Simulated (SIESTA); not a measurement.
## BP in SIESTA: convergence with ElectronicTemperature

BP:

```
P B
1.0
     0.00000    2.26900    2.26900
     2.26900    0.00000    2.26900
     2.26900    2.26900    0.00000
P B
1 1
Direct
  0.75465 0.75555 0.74339
  0.99030 0.00905 0.99753
```

The cell isn't the ideal one: atoms moved at random, drawn with an rms of 0.05 Å.

* Program: SIESTA 5.4.2
* Task: single point
* Functional: LDA
* Potentials or basis: PseudoDojo 0.4 standard (LDA files)
* Basis: DZP (energy shift 0.003 Ry)
* Grid cutoff: 500 Ry
* Energy shift: 0.003 Ry
* k mesh: 8 × 8 × 8
* Occupations: fermi-dirac, width 0.5 eV
* Spin: no spin polarisation

These are the settings of the first run; the series varies ElectronicTemperature, with any setting tied to it.

Hardware: 1 thread of Intel(R) Xeon(R) Platinum 8375C CPU @ 2.90GHz (Ice Lake), on a shared host.

Question: The values tried are 0.5, 0.3, 0.2, 0.1, 0.05, 0.025, 0.01, loosest first. From which on does the energy stay within 1 meV/atom of the tightest run that finished?

Answer: From 0.2 on.

| ElectronicTemperature | energy less the tightest run, at zero smearing (meV/atom) | pressure (GPa) | largest force (eV/Å) | gap on the mesh (eV) | SCF cycles | CPU time (s) | peak memory (GiB) |
| --- | --- | --- | --- | --- | --- | --- | --- |
| 0.5 | 15.00 | -2.03 | 0.650 | 0.919 | 8 | 28 | 0.22 |
| 0.3 | 2.46 | -2.09 | 0.687 | 0.908 | 9 | 31 | 0.22 |
| 0.2 | 0.51 | -2.07 | 0.703 | 0.904 | 9 | 30 | 0.22 |
| 0.1 | 0.02 | -2.06 | 0.713 | 0.903 | 9 | 29 | 0.22 |
| 0.05 | 0.00 | -2.06 | 0.714 | 0.903 | 8 | 27 | 0.22 |
| 0.025 | 0.00 | -2.06 | 0.714 | 0.903 | 8 | 27 | 0.22 |
| 0.01 | 0.00 | -2.06 | 0.714 | 0.903 | 8 | 27 | 0.22 |

Against the tightest run, the pressure stays within 0.1 GPa from 0.5 on; the largest force stays within 0.005 eV/Å from 0.1 on; the gap on the mesh stays within 0.01 eV from 0.3 on. The tightest run that finished is the yardstick and may itself not be fully converged.

Caveat, for the tightest run too: the basis of atomic orbitals isn't converged, which shifts pressures, moduli and gaps.
